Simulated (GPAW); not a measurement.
A run of GPAW 26.7.0 is set up as follows.

The input run.py:

```python
from ase import Atoms
from ase.dft.bandgap import bandgap
from ase.io import write
from gpaw import GPAW, PW

atoms = Atoms(['Hf', 'S', 'S'],
              cell=[[3.63966418, 0.0, 0.0],
                    [-1.81983209, 3.1520416411, 0.0],
                    [0.0, 0.0, 6.05556247]],
              scaled_positions=[[0.0, 0.0, 0.0],
                                [0.3333333333, 0.6666666667, 0.23604795],
                                [0.6666666667, 0.3333333333, 0.76395205]],
              pbc=True)

calc = GPAW(mode=PW(450),
            xc={'name': 'HYB_GGA_XC_BHANDHLYP', 'fraction': 0.5, 'omega': 0.0, 'backend': 'pw'},
            kpts={'size': (3, 3, 2), 'gamma': True},
            occupations={'name': 'fermi-dirac', 'width': 0.05},
            nbands=19,
            convergence={'density': 1e-05, 'energy': 1e-05},
            maxiter=60,
            txt='gpaw.txt')
atoms.calc = calc
energy = atoms.get_potential_energy()
calc.write('gs.gpw')
write('result.traj', atoms)
print(f'Energy: {energy:.6f} eV')
print('Fermi level:', round(calc.get_fermi_level(), 4), 'eV')
print(f'Gap: {bandgap(calc)[0]:.4f} eV, direct: {bandgap(calc, direct=True)[0]:.4f} eV')
```

Potentials or basis: GPAW PAW data sets (gpaw-data 1.2.1), pw.

Command:

```bash
$ OMP_NUM_THREADS=1 python run.py
```

(1) Estimate the band gap on the k mesh.

Results:

(1) 4.72 eV, indirect (least direct gap 5.47 eV).

Caveat: the k mesh is coarse (spacing up to 0.66 Å⁻¹), so the values aren't converged, least of all with exact exchange; exact exchange converges slowly with the k mesh, and this mesh is small; spin-orbit coupling is left out, which moves the levels of the heavy elements; an odd mesh through Γ misses points on the zone boundary, where band edges often lie.

Cost: the BHandHLYP single point behind this (3 atoms in its input) took 29 min (wall time) on one thread of Arm Neoverse V2. The host was shared with other jobs.
